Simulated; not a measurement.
**RbH: strain energy, fitted**

RbH, Fm-3m, a = 6.044 Å. The program: PBE, PAW, 420 eV, Γ-centred 6×6×4 mesh on 4 atoms, Gaussian smearing 0.02 eV; no spin polarisation. Series: strain along c alone, the other axes held, atoms fixed by symmetry; x is the strain in per cent. The axes a, b, c are those of the computed cell (4.274, 4.274, 6.044 Å), along [1 1 0], [-1 1 0], [0 0 1] of the cell named above. y is the free energy over the unstrained cell, V0 = 27.604 Å³/atom.

```tsv
x (%)	y (meV/atom)
-4.5	5.35
-3.0	?
-1.5	0.60
0.0	0.00
1.5	0.35
3.0	1.50
4.5	3.32
```

Task: Fit y = c2 x² + c3 x³ to the other rows, turn c2 into a modulus, and predict the missing energy.

Result: Least squares on the rows shown. y = 0.2129 x² − 0.01135 x³. In eV per unit strain² c2 is 2.129; this is C33 with relaxed ions (E = ½ C33 V0 ε²): 2 × 2.129 × 160.2 / (27.604) = 25 GPa. The unstrained cell keeps some stress along the strain, worth a slope of -0.06 meV/atom per %, which the form leaves out. With a term in x⁴ added, the coefficient of x² becomes 0.1946, 9 % less, which shows how far this figure hangs on the form. At x = -3.0 the fit asked for gives 2.22 meV/atom. The run gave 2.32 meV/atom, so the fit is 0.10 meV/atom too low, within twice the rms miss on the fitted rows (0.08 meV/atom).

Timing: 14 of the runs behind this (inputs of 4 atoms) took 2.1 to 13 s of wall time each (median 5.4 s), on one thread (processor not recorded). Launch command of the longest: `dft run input.yaml --threads 1 --pin off --max-ram 1331MiB --backend cpu --events-out ev --progress --plain --runs-dir out`. The program was a development build.
